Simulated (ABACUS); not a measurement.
# GdSe (Fm-3m) in ABACUS: notebook

Runs on GdSe. Level: PBE. Tasks: equation of state.

Program: ABACUS 3.10.1. These are calculated values, not measurements. Logs are shortened: lines on timing, memory, paths and dates and some standing lists are left out, and cuts for length are marked.

## Step 1: The structure

It takes space group Fm-3m (No. 225, cubic). The conventional cell has a = 5.771 Å, b = 5.771 Å, c = 5.771 Å, α = 90.00°, β = 90.00°, γ = 90.00°. Gd (site symmetry m-3m) is surrounded by 6 Se at 2.89 Å. Se (site symmetry m-3m) has 6 Gd at 2.89 Å as nearest neighbours.

## Step 2: Equation of state, PBE, collinear spin, ferromagnetic start, 22.58 Å³/atom (volume scaled by 0.94)

The input, INPUT:

```
INPUT_PARAMETERS
suffix              GdSe
calculation         scf
basis_type          pw
pseudo_dir          ./
symmetry            1
dft_functional      pbe
ecutwfc             87
pseudo_rcut         10
nspin               2
nbands              18
ks_solver           dav
smearing_method     fd
smearing_sigma      0.00367493
scf_thr             1e-08
scf_nmax            100
mixing_type         broyden
mixing_beta         0.4
cal_force           1
cal_stress          1
kpar                4
```

The input, STRU:

```
ATOMIC_SPECIES
Gd 157.2500 Gd.upf
Se 78.9710 Se.upf

LATTICE_CONSTANT
1.8897261246

LATTICE_VECTORS
0.0000000000 2.8265957167 2.8265957167
2.8265957167 0.0000000000 2.8265957167
2.8265957167 2.8265957167 0.0000000000

ATOMIC_POSITIONS
Direct

Gd
0.0
1
0.0000000000 0.0000000000 0.0000000000 1 1 1 mag 0

Se
0.0
1
0.5000000000 0.5000000000 0.5000000000 1 1 1 mag 0
```

The input, KPT:

```
K_POINTS
0
Gamma
8 8 8 0 0 0
```

Potentials or basis: PseudoDojo NC SR 0.4.1 PBE standard, lanthanides 3+ (f in core), plane waves.

Run with:

```console
OMP_NUM_THREADS=1 mpirun -np 4 abacus > log
```

running log:

```text
ABACUS v3.10.1

               Atomic-orbital Based Ab-initio Computation at UStc

 ------------------------------------------------------------------------------------

 READING GENERAL INFORMATION
                           global_out_dir = OUT.GdSe/
                           global_in_card = INPUT
                               pseudo_dir = ./
                              orbital_dir =
                                    DSIZE = 4
                                    GSIZE = 1

 READING UNITCELL INFORMATION
                                    ntype = 2
                  lattice constant (Bohr) = 1.88973
              lattice constant (Angstrom) = 1

 READING ATOM TYPE 1
                               atom label = Gd
                      L=0, number of zeta = 1
                      L=1, number of zeta = 1
                      L=2, number of zeta = 1
             number of atom for this type = 1
               magnetization of element 1 = 0

 READING ATOM TYPE 2
                               atom label = Se
                      L=0, number of zeta = 1
                      L=1, number of zeta = 1
                      L=2, number of zeta = 1
             number of atom for this type = 1
               magnetization of element 2 = 0
          Autoset magnetism for this atom = 1
          Autoset magnetism for this atom = 1

                        TOTAL ATOM NUMBER = 2
DIRECT COORDINATES
    atom                   x                   y                   z     mag                  vx                  vy                  vz
taud_Gd1            0.0000000000        0.0000000000        0.0000000000  1.0000        0.0000000000        0.0000000000        0.0000000000
taud_Se1            0.5000000000        0.5000000000        0.5000000000  1.0000        0.0000000000        0.0000000000        0.0000000000

                          Volume (Bohr^3) = 304.802
                             Volume (A^3) = 45.1669

 Lattice vectors: (Cartesian coordinate: in unit of a_0)
                   +0             +2.8266             +2.8266
              +2.8266                  +0             +2.8266
              +2.8266             +2.8266                  +0
 Reciprocal vectors: (Cartesian coordinate: in unit of 2 pi/a_0)
            -0.176891           +0.176891           +0.176891
            +0.176891           -0.176891           +0.176891
            +0.176891           +0.176891           -0.176891
 The esolver type has been set to : ksdft_pw

                PAO radial cut off (Bohr) = 10

 Read in pseudopotential file is Gd.upf
                     pseudopotential type = NC
          exchange-correlation functional = PBE
                 nonlocal core correction = 1
                        valence electrons = 11
                                     lmax = 3
                           number of zeta = 4
[... 196 lines left out ...]
 Init Non-Local-Pseudopotential done.

                                     npwx = 4279

 Make real space PAO into reciprocal space.
       max mesh points in Pseudopotential = 1001
     dq(describe PAO in reciprocal space) = 0.01
                                    max q = 1124

 number of pseudo atomic orbitals for Gd is 4
WARNING: norm of atomic wavefunction # 3 of atomic type Gd is 0.999494, renormalized
WARNING: norm of atomic wavefunction # 4 of atomic type Gd is 0.999103, renormalized

 number of pseudo atomic orbitals for Se is 3
WARNING: norm of atomic wavefunction # 3 of atomic type Se is 0.999991, renormalized

 -------------------------------------------
 SELF-CONSISTENT
 -------------------------------------------
                                 init_chg = atomic

 PW ALGORITHM --------------- ION=   1  ELEC=   1--------------------------------
 Notice: Threshold on eigenvalues was too large.
 hsover_error=0.27 > DRHO=0.0463638
 Origin diag ethr = 0.01
 New diag ethr = 0.000171718
          total magnetism (Bohr mag/cell) = 0.240531
       absolute magnetism (Bohr mag/cell) = 0.240765
                        nelec for spin up = 13.6203
                      nelec for spin down = 13.3797

 Density error is 0.04699695217
                          Error Threshold = 0.000171717641382
----------------------------------------------------------
     Energy           Rydberg                 eV
----------------------------------------------------------
 E_KohnSham     -325.9311882255      -4434.5213157770
 E_Harris       -324.9854402799      -4421.6537548448
 E_Fermi        1.0526616023         14.3221958568
----------------------------------------------------------
[... 135 lines left out ...]
 Density error is 3.00766963541e-09
                          Error Threshold = 4.32099028951e-11
----------------------------------------------------------
     Energy           Rydberg                 eV
----------------------------------------------------------
 E_KohnSham     -325.9410912651      -4434.6560535435
 E_KS(sigma->0) -325.9406652079      -4434.6502567383
 E_Harris       -325.9405784667      -4434.6490765628
 E_band         -28.6137208184       -389.3096441120
 E_one_elec     -137.7848211494      -1874.6586655432
 E_Hartree      78.8893401621        1073.3445376655
 E_xc           -69.3397846713       -943.4161696232
 E_Ewald        -197.7049734922      -2689.9141624323
 E_entropy(-TS) -0.0008521143        -0.0115936103
 E_descf        0.0000000000         0.0000000000
 E_exx          0.0000000000         0.0000000000
 E_Fermi        1.0541616594         14.3426051816
----------------------------------------------------------

 charge density convergence is achieved
 final etot is -4434.6560535 eV
 EFERMI = 14.342605182 eV

 STATE ENERGY(eV) AND OCCUPATIONS    NSPIN == 2
SPIN UP :
 1/8 kpoint (Cartesian) = 0.0000 0.0000 0.0000 (4279 pws)
       1       -34.7142     0.00195312
       2       -34.7142     0.00195312
       3       -34.6928     0.00195312
       4       -34.6928     0.00195312
       5       -34.6928     0.00195312
       6       -30.6921     0.00195312
[... 98 lines left out ...]
       5       -34.6927      0.0117188
       6       -30.6879      0.0117188
[... 10 lines left out ...]
      17        15.1483    1.17686e-09
      18        15.5218    6.70735e-13

[... levels at 10 further k points ...]

------------------------------------------------------------------------------------------
 TOTAL-FORCE (eV/Angstrom)
------------------------------------------------------------------------------------------
                       Gd1         0.0000000000         0.0000000000         0.0000000000
                       Se1         0.0000000000         0.0000000000         0.0000000000
------------------------------------------------------------------------------------------

----------------------------------------------------------------
 TOTAL-STRESS (KBAR)
----------------------------------------------------------------
        82.4859719994        -0.0000000000        -0.0000000000
        -0.0000000000        82.4859719994         0.0000000000
        -0.0000000000         0.0000000000        82.4859719994
----------------------------------------------------------------
 TOTAL-PRESSURE: 82.485972 KBAR

 --------------------------------------------
 !FINAL_ETOT_IS -4434.6560535434518897 eV
 --------------------------------------------
```

stdout:

```text
ABACUS v3.10.1

               Atomic-orbital Based Ab-initio Computation at UStc

%%%%%%%%%%%%%%%%%%%%%%%%%%%%%%%%%%%%%%%%%%%%%%%%%%%%%%%%%%%%%%%%%%%%%%%%%%%%%%%%%%%%%%%%%%%%%%%%%%%%%%%%%
 Warning: the number of valence electrons in pseudopotential > 10 for Gd: [Xe] 4f7 5d1 6s2
[... 37 lines left out ...]
 TOTAL-STRESS (KBAR)
----------------------------------------------------------------
        82.4859719994        -0.0000000000        -0.0000000000
        -0.0000000000        82.4859719994         0.0000000000
        -0.0000000000         0.0000000000        82.4859719994
----------------------------------------------------------------
 TOTAL-PRESSURE: 82.485972 KBAR
```

It took 37 s on 4 MPI ranks of Intel Xeon Platinum 8259CL at 2.50GHz (Skylake/Cascade Lake), shared host; peak memory 0.52 GiB.

What came out:

| Quantity | Value |
| --- | --- |
| Free energy | -4434.6561 eV |
| Band gap on the k mesh | none (metal or under the smearing width) |
| Net moment | 0.00 μB per cell |
| Absolute moment | 0.00 μB per cell |

Caveat: the local potential of these files has a noisy tail that shifts the pressure, which isn't listed; all typed moments are zero, and the program then starts from 1 μB on every atom; the noisy tail tilts energy against volume too; spin-orbit coupling is left out, which moves the levels of the heavy elements; the 4f electrons are frozen in the core as for a trivalent ion, so they carry no moment and show no levels.

## Step 3: Equation of state, PBE, collinear spin, ferromagnetic start, 23.06 Å³/atom (volume scaled by 0.96)

INPUT is that of step 2.

Changes to STRU since step 2:

```diff
@@ -8,5 +8,5 @@
 LATTICE_VECTORS
-0.0000000000 2.8265957167 2.8265957167
-2.8265957167 0.0000000000 2.8265957167
-2.8265957167 2.8265957167 0.0000000000
+0.0000000000 2.8465019762 2.8465019762
+2.8465019762 0.0000000000 2.8465019762
+2.8465019762 2.8465019762 0.0000000000
```

KPT is that of step 2.

Potentials or basis: PseudoDojo NC SR 0.4.1 PBE standard, lanthanides 3+ (f in core), plane waves.

Run with:

```console
OMP_NUM_THREADS=1 mpirun -np 4 abacus > log
```

Wall time 38 s (4 MPI ranks of Intel Xeon Platinum 8259CL at 2.50GHz (Skylake/Cascade Lake), shared host); peak memory 0.52 GiB.

Results (log left out):

```yaml
Free_energy: -4434.6985 eV
Band_gap_on_the_k_mesh: none (metal or under the smearing width)
Net_moment: 0.00 μB per cell
Absolute_moment: 0.00 μB per cell
```

Caveat: the local potential of these files has a noisy tail that shifts the pressure, which isn't listed; all typed moments are zero, and the program then starts from 1 μB on every atom; the noisy tail tilts energy against volume too; spin-orbit coupling is left out, which moves the levels of the heavy elements; the 4f electrons are frozen in the core as for a trivalent ion, so they carry no moment and show no levels.

## Step 4: Equation of state, PBE, collinear spin, ferromagnetic start, 23.54 Å³/atom (volume scaled by 0.98)

INPUT is that of step 3.

Changes to STRU since step 3:

```diff
@@ -8,5 +8,5 @@
 LATTICE_VECTORS
-0.0000000000 2.8465019762 2.8465019762
-2.8465019762 0.0000000000 2.8465019762
-2.8465019762 2.8465019762 0.0000000000
+0.0000000000 2.8661336447 2.8661336447
+2.8661336447 0.0000000000 2.8661336447
+2.8661336447 2.8661336447 0.0000000000
```

KPT is that of step 3.

Run with:

```console
OMP_NUM_THREADS=1 mpirun -np 4 abacus > log
```

Wall time 36 s (4 MPI ranks of Intel Xeon Platinum 8259CL at 2.50GHz (Skylake/Cascade Lake), shared host); peak memory 0.52 GiB.

The run converged. Its results:

```
Free energy            : -4434.7280 eV
Band gap on the k mesh : none (metal or under the smearing width)
Net moment             : 0.00 μB per cell
Absolute moment        : 0.00 μB per cell
```

Caveat: the local potential of these files has a noisy tail that shifts the pressure, which isn't listed; all typed moments are zero, and the program then starts from 1 μB on every atom; the noisy tail tilts energy against volume too; spin-orbit coupling is left out, which moves the levels of the heavy elements; the 4f electrons are frozen in the core as for a trivalent ion, so they carry no moment and show no levels.

## Step 5: Equation of state, PBE, collinear spin, ferromagnetic start, 24.02 Å³/atom

INPUT is that of step 4.

Changes to STRU since step 4:

```diff
@@ -8,5 +8,5 @@
 LATTICE_VECTORS
-0.0000000000 2.8661336447 2.8661336447
-2.8661336447 0.0000000000 2.8661336447
-2.8661336447 2.8661336447 0.0000000000
+0.0000000000 2.8855000000 2.8855000000
+2.8855000000 0.0000000000 2.8855000000
+2.8855000000 2.8855000000 0.0000000000
```

KPT is that of step 4.

Run with:

```console
OMP_NUM_THREADS=1 mpirun -np 4 abacus > log
```

Run time: 37 s. Hardware: 4 MPI ranks of Intel Xeon Platinum 8259CL at 2.50GHz (Skylake/Cascade Lake), shared host; peak memory 0.52 GiB.

The run converged. Its results:

```yaml
Free_energy: -4434.7458 eV
Band_gap_on_the_k_mesh: none (metal or under the smearing width)
Net_moment: 0.00 μB per cell
Absolute_moment: 0.00 μB per cell
```

Caveat: the local potential of these files has a noisy tail that shifts the pressure, which isn't listed; all typed moments are zero, and the program then starts from 1 μB on every atom; the noisy tail tilts energy against volume too; spin-orbit coupling is left out, which moves the levels of the heavy elements; the 4f electrons are frozen in the core as for a trivalent ion, so they carry no moment and show no levels.

## Step 6: Equation of state, PBE, collinear spin, ferromagnetic start, 24.51 Å³/atom (volume scaled by 1.02)

INPUT is that of step 5.

Changes to STRU since step 5:

```diff
@@ -8,5 +8,5 @@
 LATTICE_VECTORS
-0.0000000000 2.8855000000 2.8855000000
-2.8855000000 0.0000000000 2.8855000000
-2.8855000000 2.8855000000 0.0000000000
+0.0000000000 2.9046098284 2.9046098284
+2.9046098284 0.0000000000 2.9046098284
+2.9046098284 2.9046098284 0.0000000000
```

KPT is that of step 5.

Potentials or basis: PseudoDojo NC SR 0.4.1 PBE standard, lanthanides 3+ (f in core), plane waves.

Run with:

```console
OMP_NUM_THREADS=1 mpirun -np 4 abacus > log
```

It took 36 s on 4 MPI ranks of Intel Xeon Platinum 8259CL at 2.50GHz (Skylake/Cascade Lake), shared host; peak memory 0.56 GiB.

It converged, with:

| Property | Result |
| --- | --- |
| Free energy | -4434.7531 eV |
| Band gap on the k mesh | none (metal or under the smearing width) |
| Net moment | 0.00 μB per cell |
| Absolute moment | 0.00 μB per cell |

Caveat: the local potential of these files has a noisy tail that shifts the pressure, which isn't listed; all typed moments are zero, and the program then starts from 1 μB on every atom; the noisy tail tilts energy against volume too; spin-orbit coupling is left out, which moves the levels of the heavy elements; the 4f electrons are frozen in the core as for a trivalent ion, so they carry no moment and show no levels.

## Step 7: Equation of state, PBE, collinear spin, ferromagnetic start, 24.99 Å³/atom (volume scaled by 1.04)

INPUT is that of step 6.

Changes to STRU since step 6:

```diff
@@ -8,5 +8,5 @@
 LATTICE_VECTORS
-0.0000000000 2.9046098284 2.9046098284
-2.9046098284 0.0000000000 2.9046098284
-2.9046098284 2.9046098284 0.0000000000
+0.0000000000 2.9234714597 2.9234714597
+2.9234714597 0.0000000000 2.9234714597
+2.9234714597 2.9234714597 0.0000000000
```

KPT is that of step 6.

Run with:

```console
OMP_NUM_THREADS=1 mpirun -np 4 abacus > log
```

Wall time 36 s (4 MPI ranks of Intel Xeon Platinum 8259CL at 2.50GHz (Skylake/Cascade Lake), shared host); peak memory 0.56 GiB.

It converged, with:

| Quantity | Value |
| --- | --- |
| Free energy | -4434.7510 eV |
| Band gap on the k mesh | none (metal or under the smearing width) |
| Net moment | 0.00 μB per cell |
| Absolute moment | 0.00 μB per cell |

Caveat: the local potential of these files has a noisy tail that shifts the pressure, which isn't listed; all typed moments are zero, and the program then starts from 1 μB on every atom; the noisy tail tilts energy against volume too; spin-orbit coupling is left out, which moves the levels of the heavy elements; the 4f electrons are frozen in the core as for a trivalent ion, so they carry no moment and show no levels.

## Step 8: Equation of state, PBE, collinear spin, ferromagnetic start, 25.47 Å³/atom (volume scaled by 1.06)

INPUT is that of step 7.

Changes to STRU since step 7:

```diff
@@ -8,5 +8,5 @@
 LATTICE_VECTORS
-0.0000000000 2.9234714597 2.9234714597
-2.9234714597 0.0000000000 2.9234714597
-2.9234714597 2.9234714597 0.0000000000
+0.0000000000 2.9420927991 2.9420927991
+2.9420927991 0.0000000000 2.9420927991
+2.9420927991 2.9420927991 0.0000000000
```

KPT is that of step 7.

Run with:

```console
OMP_NUM_THREADS=1 mpirun -np 4 abacus > log
```

It took 35 s on 4 MPI ranks of Intel Xeon Platinum 8259CL at 2.50GHz (Skylake/Cascade Lake), shared host; peak memory 0.6 GiB.

Results (log left out):

| Property | Result |
| --- | --- |
| Free energy | -4434.7403 eV |
| Band gap on the k mesh | none (metal or under the smearing width) |
| Net moment | 0.00 μB per cell |
| Absolute moment | 0.00 μB per cell |

Caveat: the local potential of these files has a noisy tail that shifts the pressure, which isn't listed; all typed moments are zero, and the program then starts from 1 μB on every atom; the noisy tail tilts energy against volume too; spin-orbit coupling is left out, which moves the levels of the heavy elements; the 4f electrons are frozen in the core as for a trivalent ion, so they carry no moment and show no levels.

## Step 9: Equation of state, PBE, collinear spin, ferromagnetic start

Potentials or basis: PseudoDojo NC SR 0.4.1 PBE standard, lanthanides 3+ (f in core), plane waves.

This step only gathers the single runs of the series.

Energy against volume, from the lowest point:
```tsv
volume (Å³/atom)	energy (meV/atom)
22.583	48.54
23.064	27.30
23.544	12.55
24.025	3.65
24.505	0.00
24.986	1.09
25.466	6.44
```

Caveat: the local potential of these files has a noisy tail that shifts the pressure, which isn't listed; all typed moments are zero, and the program then starts from 1 μB on every atom; the noisy tail tilts energy against volume too; spin-orbit coupling is left out, which moves the levels of the heavy elements; the 4f electrons are frozen in the core as for a trivalent ion, so they carry no moment and show no levels.
